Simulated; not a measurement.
A plane-wave DFT run (scalar-relativistic PAW potentials unless the input names others): input and command.

```yaml
crystal:
  lattice:
    - [2.6135132139, -4.3182315258, 0.0]
    - [2.6135132139, 4.3182315258, 0.0]
    - [-1.9485208224, 0.0, 4.6996658903]
  atoms:
    - { symbol: Li, position: [0.0809819369, 0.9190180631, 0.25] }
    - { symbol: Li, position: [0.7565680493, 0.2434319507, 0.25] }
    - { symbol: Li, position: [0.9190180631, 0.0809819369, 0.75] }
    - { symbol: Li, position: [0.2434319507, 0.7565680493, 0.75] }
    - { symbol: Ti, position: [0.4109818337, 0.5890181663, 0.25] }
    - { symbol: Ti, position: [0.5890181663, 0.4109818337, 0.75] }
    - { symbol: O, position: [0.7951500742, 0.6476153462, 0.5142674845] }
    - { symbol: O, position: [0.2048499258, 0.3523846538, 0.4857325155] }
    - { symbol: O, position: [0.3523846538, 0.2048499258, 0.9857325155] }
    - { symbol: O, position: [0.5, 0.0, 0.5] }
    - { symbol: O, position: [0.6476153462, 0.7951500742, 0.0142674845] }
    - { symbol: O, position: [0.0, 0.5, 0.0] }
basis:
  ecutwfc: 420
kpoints:
  mp_grid: { grid: [6, 6, 6] }
hamiltonian:
  xc: pbe
scf:
  occupations: { method: gaussian, width: 0.02 }
  max_iter: 60
output:
  forces: true
  eigenvalues: true
  stress: true
relax:
  adjacent_minimum: "off"
  f_tol: 0.01
  max_steps: 80
  cell: { stress_tol: 0.05 }
ENCUT: 60
```

```bash
dft run input.yaml --threads 1 --pin off --max-ram 2560MiB --backend cpu --events-out ev --progress --plain --runs-dir out
```

Question: What will the program do with this input?

Answer: The program refuses it, because of a keyword of another program (ENCUT: not typed → 60). Without that key it is accepted.

Abridged log:
```
Error: YAML parse error: error: line 37 column 1: unknown field `ENCUT`, expected one of crystal, accuracy, basis, kpoints, hamiltonian, magnetization, projection, total_charge, correlation, batch, efield, external_charges, scf, relax, neb, saddle, md, ramp, phonons, dielectric, real_time, elastic, magnetic_configurations, gw, evaluate, workflow, output, checkpoint, execution
  --> <input>:37:1
   |
35 |   max_steps: 80
36 |   cell: { stress_tol: 0.05 }
37 | ENCUT: 60
   | ^ unknown field `ENCUT`, expected one of crystal, accuracy, basis, kpoints, hamiltonian, magnetization, projection, total_charge, correlation, batch, efield, external_charges, scf, relax, neb, saddle, md, ramp, phonons, dielectric, real_time, elastic, magnetic_configurations, gw, evaluate, workflow, output, checkpoint, execution
```